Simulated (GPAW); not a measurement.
# NaCl (Pm-3m) in GPAW: equation of state with r2SCAN

Aim: the equation of state of NaCl with r2SCAN.

Everything below comes from runs of GPAW 26.7.0. Logs are shortened: lines on timing, memory, paths and dates and some standing lists are left out, and cuts for length are marked. The log counts tension as positive stress, the text compression.

## Step 1: Starting point

Symmetry: Pm-3m, No. 221, cubic system. The conventional cell has a = 3.502 Å, b = 3.502 Å, c = 3.502 Å, α = 90.00°, β = 90.00°, γ = 90.00°. Cl (site symmetry m-3m) is surrounded by 8 Na at 3.03 Å. Na (site symmetry m-3m) is surrounded by 8 Cl at 3.03 Å.

Measurements of this composition are mostly on another form, of space group No. 225.

## Step 2: Equation of state, r2SCAN

run.py reads:

```python
from ase import Atoms
from ase.eos import EquationOfState
from ase.io import Trajectory
from ase.units import GPa
from gpaw import GPAW, PW

atoms = Atoms(['Cl', 'Na'],
              cell=[[3.50219, 0.0, 0.0],
                    [0.0, 3.50219, 0.0],
                    [0.0, 0.0, 3.50219]],
              scaled_positions=[[0.5, 0.5, 0.5],
                                [0.0, 0.0, 0.0]],
              pbc=True)

traj = Trajectory('eos.traj', 'w')
volumes, energies = [], []
for x in [0.94, 0.96, 0.98, 1.0, 1.02, 1.04, 1.06]:
    a = atoms.copy()
    a.set_cell(atoms.cell * x**(1 / 3), scale_atoms=True)
    calc = GPAW(mode=PW(800),
                xc='MGGA_X_R2SCAN+MGGA_C_R2SCAN',
                kpts={'size': (8, 8, 8), 'gamma': True},
                occupations={'name': 'fermi-dirac', 'width': 0.05},
                nbands=15,
                convergence={'density': 1e-05, 'energy': 1e-05},
                maxiter=150,
                txt=f'eos-{x:.2f}.txt')
    a.calc = calc
    energies.append(a.get_potential_energy(force_consistent=True))
    volumes.append(a.get_volume())
    p = -a.get_stress()[:3].mean() / GPa
    calc.write(f'eos-{x:.2f}.gpw')
    traj.write(a)
    print(f'{x:.2f} {volumes[-1]:10.4f} A^3 {energies[-1]:14.6f} eV {p:9.3f} GPa', flush=True)

v0, e0, B = EquationOfState(volumes, energies, eos='birchmurnaghan').fit()
print(f'V0 = {v0:.4f} A^3, E0 = {e0:.6f} eV, B0 = {B / GPa:.2f} GPa')
```

Potentials or basis: GPAW PAW data sets (gpaw-data 1.2.1), pw.

Started as:

```
> OMP_NUM_THREADS=1 python run.py
```

Log:

```text
__  _  _
 | _ |_)|_||  |
 |__||  | ||/\| - 26.7.0

Input parameters:
  mode=PW(ecut=800.0),
  convergence={'density': 1e-05, 'energy': 1e-05},
  kpts=MonkhorstPack(size=(8, 8, 8), gamma=True),
  maxiter=150,
  nbands=15,
  occupations=Occupations(name='fermi-dirac', width=0.05),
  xc=XC(name='MGGA_X_R2SCAN+MGGA_C_R2SCAN')

Diagonalizing LCAO Hamiltonian
Converting LCAO to pw mode
   .-------.
  /|       |
 * |       |
 | |  Cl   |
 | .-------.
 |/       /
 Na------*

Atoms  # Å, Bohr magnetons
|   | symbol |        x |        y |        z |    initial magnetic moments |
|---|--------|----------|----------|----------|-----------------------------|
| 0 |     Cl | 1.715348 | 1.715348 | 1.715348 | ( 0.0000,  0.0000,  0.0000) |
| 1 |     Na | 0.000000 | 0.000000 | 0.000000 | ( 0.0000,  0.0000,  0.0000) |

Unit cell  # Å
| periodic |        x |        y |        z |  lengths |    angles |
|----------|----------|----------|----------|----------|-----------|
|      yes | 3.430697 | 0.000000 | 0.000000 | 3.430697 | 90.000000 |
|      yes | 0.000000 | 3.430697 | 0.000000 | 3.430697 | 90.000000 |
|      yes | 0.000000 | 0.000000 | 3.430697 | 3.430697 | 90.000000 |

Number of symmetries: 48
Symmetry operations  # r_c * U_cc + t_c -> r_c
|    | kind |            matrix            |
|----|------|------------------------------|
|  0 |  E   |  1, 0, 0,  0, 1, 0,  0, 0, 1 |
|  1 |  σ   |  1, 0, 0,  0, 1, 0,  0, 0,-1 |
|  2 |  σ   |  1, 0, 0,  0, 0, 1,  0, 1, 0 |
|  3 |  C4  |  1, 0, 0,  0, 0, 1,  0,-1, 0 |
|  4 |  C4  |  1, 0, 0,  0, 0,-1,  0, 1, 0 |
|  5 |  σ   |  1, 0, 0,  0, 0,-1,  0,-1, 0 |
|  6 |  σ   |  1, 0, 0,  0,-1, 0,  0, 0, 1 |
|  7 |  C2  |  1, 0, 0,  0,-1, 0,  0, 0,-1 |
|  8 |  σ   |  0, 1, 0,  1, 0, 0,  0, 0, 1 |
|  9 |  C2  |  0, 1, 0,  1, 0, 0,  0, 0,-1 |
| 10 |  C3  |  0, 1, 0,  0, 0, 1,  1, 0, 0 |
| 11 |  S6  |  0, 1, 0,  0, 0, 1, -1, 0, 0 |
| 12 |  S6  |  0, 1, 0,  0, 0,-1,  1, 0, 0 |
| 13 |  C3  |  0, 1, 0,  0, 0,-1, -1, 0, 0 |
| 14 |  C4  |  0, 1, 0, -1, 0, 0,  0, 0, 1 |
| 15 |  S4  |  0, 1, 0, -1, 0, 0,  0, 0,-1 |
| 16 |  C3  |  0, 0, 1,  1, 0, 0,  0, 1, 0 |
| 17 |  S6  |  0, 0, 1,  1, 0, 0,  0,-1, 0 |
| 18 |  σ   |  0, 0, 1,  0, 1, 0,  1, 0, 0 |
| 19 |  C4  |  0, 0, 1,  0, 1, 0, -1, 0, 0 |
| 20 |  C2  |  0, 0, 1,  0,-1, 0,  1, 0, 0 |
| 21 |  S4  |  0, 0, 1,  0,-1, 0, -1, 0, 0 |
| 22 |  S6  |  0, 0, 1, -1, 0, 0,  0, 1, 0 |
| 23 |  C3  |  0, 0, 1, -1, 0, 0,  0,-1, 0 |
| 24 |  S6  |  0, 0,-1,  1, 0, 0,  0, 1, 0 |
| 25 |  C3  |  0, 0,-1,  1, 0, 0,  0,-1, 0 |
| 26 |  C4  |  0, 0,-1,  0, 1, 0,  1, 0, 0 |
| 27 |  σ   |  0, 0,-1,  0, 1, 0, -1, 0, 0 |
| 28 |  S4  |  0, 0,-1,  0,-1, 0,  1, 0, 0 |
| 29 |  C2  |  0, 0,-1,  0,-1, 0, -1, 0, 0 |
| 30 |  C3  |  0, 0,-1, -1, 0, 0,  0, 1, 0 |
| 31 |  S6  |  0, 0,-1, -1, 0, 0,  0,-1, 0 |
| 32 |  C4  |  0,-1, 0,  1, 0, 0,  0, 0, 1 |
| 33 |  S4  |  0,-1, 0,  1, 0, 0,  0, 0,-1 |
| 34 |  S6  |  0,-1, 0,  0, 0, 1,  1, 0, 0 |
| 35 |  C3  |  0,-1, 0,  0, 0, 1, -1, 0, 0 |
| 36 |  C3  |  0,-1, 0,  0, 0,-1,  1, 0, 0 |
| 37 |  S6  |  0,-1, 0,  0, 0,-1, -1, 0, 0 |
| 38 |  σ   |  0,-1, 0, -1, 0, 0,  0, 0, 1 |
| 39 |  C2  |  0,-1, 0, -1, 0, 0,  0, 0,-1 |
| 40 |  σ   | -1, 0, 0,  0, 1, 0,  0, 0, 1 |
| 41 |  C2  | -1, 0, 0,  0, 1, 0,  0, 0,-1 |
| 42 |  C2  | -1, 0, 0,  0, 0, 1,  0, 1, 0 |
| 43 |  S4  | -1, 0, 0,  0, 0, 1,  0,-1, 0 |
| 44 |  S4  | -1, 0, 0,  0, 0,-1,  0, 1, 0 |
| 45 |  C2  | -1, 0, 0,  0, 0,-1,  0,-1, 0 |
| 46 |  C2  | -1, 0, 0,  0,-1, 0,  0, 0, 1 |
| 47 |  i   | -1, 0, 0,  0,-1, 0,  0, 0,-1 |

BZ-sampling:
  Number of BZ points: 512
  Number of IBZ points: 35

  Monkhorst-Pack size: [8, 8, 8]
  Monkhorst-Pack shift: [0.0625, 0.0625, 0.0625]

K-points  # in reciprocal-cell coordinates
|     |                                coordinates |     weight |
|-----|--------------------------------------------|------------|
|   0 | (  0.00000000,   0.00000000,   0.00000000) | 0.00195312 |
|   1 | (  0.12500000,   0.00000000,   0.00000000) | 0.01171875 |
|   2 | (  0.12500000,   0.12500000,   0.00000000) | 0.02343750 |
|   3 | (  0.12500000,   0.12500000,   0.12500000) | 0.01562500 |
|   4 | (  0.25000000,   0.00000000,   0.00000000) | 0.01171875 |
|   5 | (  0.25000000,   0.12500000,   0.00000000) | 0.04687500 |
|   6 | (  0.25000000,   0.12500000,   0.12500000) | 0.04687500 |
|   7 | (  0.25000000,   0.25000000,   0.00000000) | 0.02343750 |
|   8 | (  0.25000000,   0.25000000,   0.12500000) | 0.04687500 |
|   9 | (  0.25000000,   0.25000000,   0.25000000) | 0.01562500 |
| ... |                                            |            |
|  34 | (  0.50000000,   0.50000000,   0.50000000) | 0.00195312 |

Plane wave coefficients: 2103
Cutoff: 800.0 eV

Spin-components: 1 (collinear spins)
Bands:           15
Projectors:      10
Spin-degeneracy: 2
Datatype:        complex128

Parallelization:
  kpt:    1
  domain: 1
  band:   1

Density:
  Valence electrons: 14.0
  Components: 1
  Grid points: [24 24 24]
  Charge: 0.0  # |e|

Potential:
  Grid points: [24 24 24]

species:
  Cl:
    name:    Chlorine
    Z:       17.0
    valence: 7
    core:    10
    charge:  0.0  # [|e|]
    compensation charges:
      type: gauss
      rc: 0.25  # [Å]
      lmax: 2
    cutoffs:
      filter: 1.40  # [Å]
      core: 1.49  # [Å]
    projectors
    | kind |    occ | energy [eV] | rcut [Å] |
    |------|--------|-------------|----------|
    |   3s |  2.000 |     -20.689 |    0.794 |
    |   3p |  5.000 |      -8.594 |    0.794 |
    |    s |        |       6.523 |    0.794 |
    |    p |        |      18.617 |    0.794 |
    |    d |        |       0.000 |    0.794 |

    Using partial waves for Cl as LCAO basis

  Na:
    name:    Sodium
    Z:       11.0
    valence: 7
    core:    4
    charge:  0.0  # [|e|]
    compensation charges:
      type: gauss
      rc: 0.37  # [Å]
      lmax: 2
    cutoffs:
      filter: 2.17  # [Å]
      core: 2.59  # [Å]
    projectors
    | kind |    occ | energy [eV] | rcut [Å] |
    |------|--------|-------------|----------|
    |   3s |  1.000 |      -2.744 |    1.201 |
    |   2p |  6.000 |     -28.672 |    1.217 |
    |   3p |  0.000 |      -0.743 |    1.217 |
    |    s |        |      24.468 |    1.201 |
    |    d |        |       0.000 |    1.238 |

    Using partial waves for Na as LCAO basis

Reference energy: -16973.559893  # eV

eigensolver:
  PPCG
  Converge bands: occupied
  niter=2

density mixing:
  MSR1-Mixer
  Pratt-step length: 0.05
  Maximum mixing coefficient: 0.75
  Old densities: 10
  SVD Regularization: 0.005
  Good broyden scale: 1.0
  Trust region scale: 1.0
  Backstep threshold: 4.0
  History deletion threshold: 6.0
  Fourier metric: weight=20.0, sigma=0.015

occupation numbers:
  Fermi-Dirac:
    width: 0.0500  # eV

poisson solver:
  ecut: 6400.0  # eV

xc functional:
  name: MGGA_X_R2SCAN+MGGA_C_R2SCAN with 2 nearest neighbor stencil

convergence criteria:
- Maximum integral of absolute [dens]ity change: 1e-05 electrons / valence electron
- Maximum [total energy] change in last 3 cyles: 1e-05 eV / valence electron
- Maximum integral of absolute [eigenst]ate change: 4e-08 eV^2 / valence electron
maximum number of iterations: 150

SCF iterations
|iter     | |      energy | eigst |  dens |
|---------|-|-------------|-------|-------|
|iter:   1| |  -14.833391 | -0.63 |       |
|iter:   2| |  -13.302484 | -1.45 | -1.36 |
|iter:   3| |-20134.621597 | +3.24 | -1.32 |
|iter:   4| |   13.712160 | +1.75 | +1.05 |
|iter:   5| |  -12.999189 | +1.28 | -0.44 |
|iter:   6| |  -13.242621 | -0.24 | -1.69 |
|iter:   7| |  -13.229942 | -2.40 | -1.75 |
|iter:   8| |  -13.231041 | -3.63 | -2.12 |
|iter:   9| |  -13.230920 | -4.48 | -2.61 |
|iter:  10| |  -13.230897 | -5.68 | -3.12 |
|iter:  11| |  -13.230897c| -7.40c| -4.23 |
|iter:  12| |  -13.230897c| -7.50c| -4.53 |
|iter:  13| |  -13.230897c| -8.30c| -5.00 |
|iter:  14| |  -13.230897c| -8.60c| -5.25c|

Converged in 14 steps
Energy contributions relative to reference atoms: (reference = -16973.559893)

Energy contributions:
  Kinetic:           7.919156
  Coulomb:          -6.972258
  Zero:             -0.048326
  External:          0.000000
  Xc:              -14.129469
  Entropy:          -0.000000
  Spinorbit:         0.000000
  ----------------------------
  Free energy:     -13.230897
  Extrapolated:    -13.230897

dipole moment: (-3.174028, -3.174028, -3.174028)  # |e|*Ang

Fermi level: 4.857
Eigenvalues  # (at kpt = [0.000, 0.000, 0.000])
| band index |      eig [eV] | occ [0-2] |
|------------|---------------|-----------|
|          0 |       -22.025 |     2.000 |
|          1 |       -22.025 |     2.000 |
|          2 |       -22.025 |     2.000 |
|          3 |       -13.472 |     2.000 |
|          4 |         0.161 |     2.000 |
|          5 |         0.161 |     2.000 |
|          6 |         0.161 |     2.000 |
|          7 |         5.739 |     0.000 |
|          8 |         9.830 |     0.000 |
|          9 |         9.830 |     0.000 |
|         10 |        17.287 |     0.000 |
|         11 |        17.287 |     0.000 |
|         12 |        17.287 |     0.000 |
|         13 |        18.330 |     0.000 |
|         14 |        18.330 |     0.000 |

Gap: 5.022 eV
Transition (v -> c):
  (s=0, k=30, n=6, [0.50, 0.50, 0.00]) -> (s=0, k=0, n=7, [0.00, 0.00, 0.00])
Direct/indirect transitions are different
Direct gap: 5.579 eV
Transition at: (s=0, k=0, n=6, [0.00, 0.00, 0.00])

Stress tensor  # eV/Ang^3
|         x |         y |         z |
|-----------|-----------|-----------|
| -0.005335 |  0.000000 |  0.000000 |
|  0.000000 | -0.005335 |  0.000000 |
|  0.000000 |  0.000000 | -0.005335 |

# Writing to eos-0.94.gpw (mode='')
```

Run time: 7.1 min. Hardware: 1 thread of Arm Neoverse V2, shared host; peak memory 0.64 GiB.

What came out:

- Equilibrium volume: 20.76 Å³/atom (rough: see the caveat)
- Bulk modulus: 30 GPa (rough)

Energy against volume, from the lowest point:
| volume (Å³/atom) | energy (meV/atom) |
| --- | --- |
| 20.189 | 1.45 |
| 20.619 | 0.00 |
| 21.048 | 0.25 |
| 21.478 | 2.01 |
| 21.907 | 5.13 |
| 22.337 | 9.44 |
| 22.766 | 14.81 |

Caveat: the PAW data sets were made with another functional, which shifts forces and pressure a little.
